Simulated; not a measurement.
Stress against strain in BaF$_{2}$

```
CELL_PARAMETERS angstrom
0.00000 3.10005 3.10005
3.10005 0.00000 3.10005
3.10005 3.10005 0.00000
ATOMIC_POSITIONS crystal
Ba 0.00000 0.00000 0.00000
F 0.25000 0.25000 0.25000
F 0.75000 0.75000 0.75000
```

Atoms are numbered in the order listed.

The geometry is COD entry 9009004, unchecked; take it as a test cell.

Spin–orbit coupling is left out, though it moves levels of the heavy atoms by tenths of an eV or more.

Theory: DFT, LDA, all-electron LAPW, scalar-relativistic.

Sampling and basis: a Γ-centred 8×8×8 k mesh, Fermi–Dirac smearing of 0.01 eV, basis error target 1 meV/atom, no spin polarisation.

The strain is applied along the Cartesian axes of the cell as listed (the other components stay zero). Fractional coordinates are held (clamped ions).

σ is the change of stress from the unstrained cell, whose pressure is -4.56 GPa (positive in compression); in σ tension is positive, so slopes are stress–strain coefficients at that pressure.

Only quantities that a quadratic follows smoothly over the whole series are listed; rougher ones are left out.

```tsv
εxx = εyy	σzz (GPa)	σxx (GPa)
-0.0200	-1.47	-2.55
0.0000	0.00	0.00
0.0100	0.57	1.10
0.0200	1.05	2.10
```

Fit the series and read off the stiffness at zero strain.

Least-squares fits y = p0 + p1 x + p2 x² to the rows give σzz (GPa): p1 = 62.9, p2 = -520; σxx (GPa): p1 = 116, p2 = -560. So 2 C12 = 63 GPa and C11 + C12 = 116 GPa.

One run, at εxx = εyy = -0.0100, is withheld. Predict its row.

The fits give -0.68, -1.22; the run gave -0.68, -1.21.

Cost: 5 timed runs behind this (inputs of 3 atoms) took 18 to 26 s of wall time each (median 18 s), on one thread of Arm Neoverse V1 or Arm Neoverse V2. Launch command: `dft run input.yaml --threads 1 --pin off --max-ram 4096MiB --backend cpu --events-out ev --progress --plain --runs-dir out`. The hosts were shared with other jobs. The program was a development build.
